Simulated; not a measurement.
# ZnGeN2: properties at the relaxed cell

An exercise on one series of results from a longer session: the logs are not shown, and one member is left open.

Program: an electronic-structure code. Level of theory: DFT PBE, scalar-relativistic, plane waves, PAW. These are calculated values, not measurements.

1 further run of the same task is left out (set aside as unsound or not needed).

## Starting point

The structure is orthorhombic, space group Pna2_1 (No. 33). The conventional cell has a = 5.510 Å, b = 6.492 Å, c = 5.248 Å, α = 90.00°, β = 90.00°, γ = 90.00°. Zn (site symmetry 1) is surrounded by 4 N at 2.05 to 2.07 Å. Around Ge (site symmetry 1) lie 4 N at 1.87 to 1.89 Å. Around N (site symmetry 1) lie 2 Ge at 1.87 to 1.89 Å and 2 Zn at 2.05 to 2.06 Å. N (site symmetry 1) is surrounded by 2 Ge at 1.88 to 1.89 Å and 2 Zn at 2.06 to 2.07 Å.

Structure file:

```
CELL_PARAMETERS angstrom
5.50975 0.00000 0.00000
0.00000 6.49217 0.00000
0.00000 0.00000 5.24752
ATOMIC_POSITIONS crystal
Zn 0.08426 0.62470 0.99932
Zn 0.91574 0.37530 0.49932
Zn 0.41574 0.12470 0.49932
Zn 0.58426 0.87530 0.99932
Ge 0.07653 0.12548 0.99993
Ge 0.92347 0.87452 0.49993
Ge 0.42347 0.62548 0.49993
Ge 0.57653 0.37452 0.99993
N 0.06634 0.11055 0.35907
N 0.93366 0.88945 0.85907
N 0.43366 0.61055 0.85907
N 0.56634 0.38945 0.35907
N 0.09777 0.63977 0.39168
N 0.90223 0.36023 0.89168
N 0.40223 0.13977 0.89168
N 0.59777 0.86023 0.39168
```

It is the result of an earlier relaxation at this level (volume 11.73 Å³/atom; gap on the mesh: 1.66 eV).

Set-up of the first run:

Input file input.yaml:

```yaml
crystal:
  lattice:
    - [5.5097460901, 0.0, 0.0]
    - [0.0, 6.4921740694, 0.0]
    - [0.0, 0.0, 5.2475183971]
  atoms:
    - { symbol: Zn, position: [0.0842615673, 0.6246982345, -0.0006770872] }
    - { symbol: Zn, position: [0.9157384327, 0.3753017655, 0.4993229128] }
    - { symbol: Zn, position: [0.4157384327, 0.1246982345, 0.4993229128] }
    - { symbol: Zn, position: [0.5842615673, 0.8753017655, -0.0006770872] }
    - { symbol: Ge, position: [0.076525427, 0.1254773604, -6.82735e-05] }
    - { symbol: Ge, position: [0.923474573, 0.8745226396, 0.4999317265] }
    - { symbol: Ge, position: [0.423474573, 0.6254773604, 0.4999317265] }
    - { symbol: Ge, position: [0.576525427, 0.3745226396, -6.82735e-05] }
    - { symbol: "N", position: [0.0663432956, 0.1105475528, 0.359066306] }
    - { symbol: "N", position: [0.9336567044, 0.8894524472, 0.859066306] }
    - { symbol: "N", position: [0.4336567044, 0.6105475528, 0.859066306] }
    - { symbol: "N", position: [0.5663432956, 0.3894524472, 0.359066306] }
    - { symbol: "N", position: [0.0977747853, 0.6397742486, 0.3916790547] }
    - { symbol: "N", position: [0.9022252147, 0.3602257514, 0.8916790547] }
    - { symbol: "N", position: [0.4022252147, 0.1397742486, 0.8916790547] }
    - { symbol: "N", position: [0.5977747853, 0.8602257514, 0.3916790547] }
basis:
  ecutwfc: 420
kpoints:
  mp_grid: { grid: [6, 4, 6] }
hamiltonian:
  xc: pbesol
scf:
  occupations: { method: gaussian, width: 0.02 }
output:
  forces: true
  stress: true
  eigenvalues: true
relax:
  adjacent_minimum: "off"
  f_tol: 0.005
  max_steps: 50
  cell: { stress_tol: 0.05 }
```

On the command line:

```sh
dft run input.yaml --threads 8 --pin off --max-ram 22528MiB --backend cpu --events-out ev --progress --plain --runs-dir out
```

Steps of the session up to this table: The cell under PBEsol; The cell under PBE+D3(BJ); The cell under LDA; The cell under r2SCAN.

One of the session's tables, all rows but one given; the rest of the session is left out.

| functional | a (Å) | b (Å) | c (Å) | volume (Å³/atom) | gap on the mesh (eV) |
| --- | --- | --- | --- | --- | --- |
| PBE | 5.510 | 6.492 | 5.248 | 11.73 | 1.66 |
| PBEsol | 5.446 | 6.409 | 5.187 | 11.32 | 1.81 |
| PBE+D3(BJ) | ? | ? | ? | ? | ? |
| LDA | 5.395 | 6.340 | 5.139 | 10.99 | 2.06 |
| r2SCAN | 5.447 | 6.425 | 5.188 | 11.35 | 2.30 |

Q: Estimate the row for PBE+D3(BJ) from the others.

**Answer.** a (Å): 5.467; b (Å): 6.441; c (Å): 5.210; volume (Å³/atom): 11.47; gap on the mesh (eV): 1.79. In the column «a (Å)» it lies between r2SCAN (5.447) and PBE (5.510).

The volumes rise in the order LDA, PBEsol, r2SCAN, PBE+D3(BJ), PBE, over 6.8 %. r2SCAN comes nearest to the reported cell (-0.5 %), which holds thermal expansion that these runs lack.

Wall-clock times with 16 atoms in the input, where recorded: PBEsol cell relaxation, 78 s; PBE+D3(BJ) cell relaxation, 97 s; r2SCAN cell relaxation, 1.8 min; LDA cell relaxation, 2.1 min. They ran on 8 threads of Intel Xeon at 2.7 GHz. The times give a sense of scale, and aren't a controlled comparison. The hosts were shared, so the times are rough. The program was a development build.
